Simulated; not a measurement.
**Is this structure of Ti3Hg stable?**

Atoms and cell were relaxed at zero pressure (-1.9 % in volume from the start). The relaxed cell:

```
Ti Hg
1.0
     5.19678    0.00000    0.00000
     0.00000    5.19678    0.00000
     0.00000    0.00000    5.19678
Ti Hg
6 2
Direct
  0.25000 0.00000 0.50000
  0.50000 0.75000 0.00000
  0.75000 0.00000 0.50000
  0.50000 0.25000 0.00000
  0.00000 0.50000 0.75000
  0.00000 0.50000 0.25000
  0.00000 0.00000 0.00000
  0.50000 0.50000 0.50000
```

Space group Pm-3n (No. 223); conventional cell a = 5.197 Å, b = 5.197 Å, c = 5.197 Å, α = 90.00°, β = 90.00°, γ = 90.00°.

Computed with plane-wave PAW DFT: PBE, 420 eV cutoff, 7×7×7 Γ-centred mesh, fermi-dirac occupations of width 0.100 eV. Spin: none; no U, no spin-orbit coupling.

Question: Where does it lie against the elements?

Answer: -0.112 eV an atom at 0 K against the elements' lowest computed crystals and the free molecules of gases, with no empirical correction.

Question: Does it lie on the convex hull?

Answer: Among the phases that we computed and relaxed alike, the lowest mixture with other formulas is 50 % Ti + 50 % TiHg (shares of atoms). The cell lies 100 meV an atom below it, so this formula doesn't split. No lower structure of the same formula is in the table beyond the error of 20 meV, so it is stable at this level.

The start was: a database entry at a slightly scaled volume.

Caveats: differences under 20 meV an atom lie within the error of meshes and cutoff; no moments were allowed, so a magnetic state may lie lower; the relaxation keeps the start's symmetry, so a distorted cell may lie lower; no spin-orbit coupling, which can move compounds of heavy elements by tens of meV.

Timing: the run behind this (8 atoms in its input) took 1.8 min (wall time) on 2 threads of Arm Neoverse N1, with a peak memory of 0.54 GiB. The command was `dft run input.yaml --threads 2 --pin off --max-ram 2560MiB --backend cpu --events-out ev --progress --plain --runs-dir out`. The host was shared with other jobs. The program was a development build.
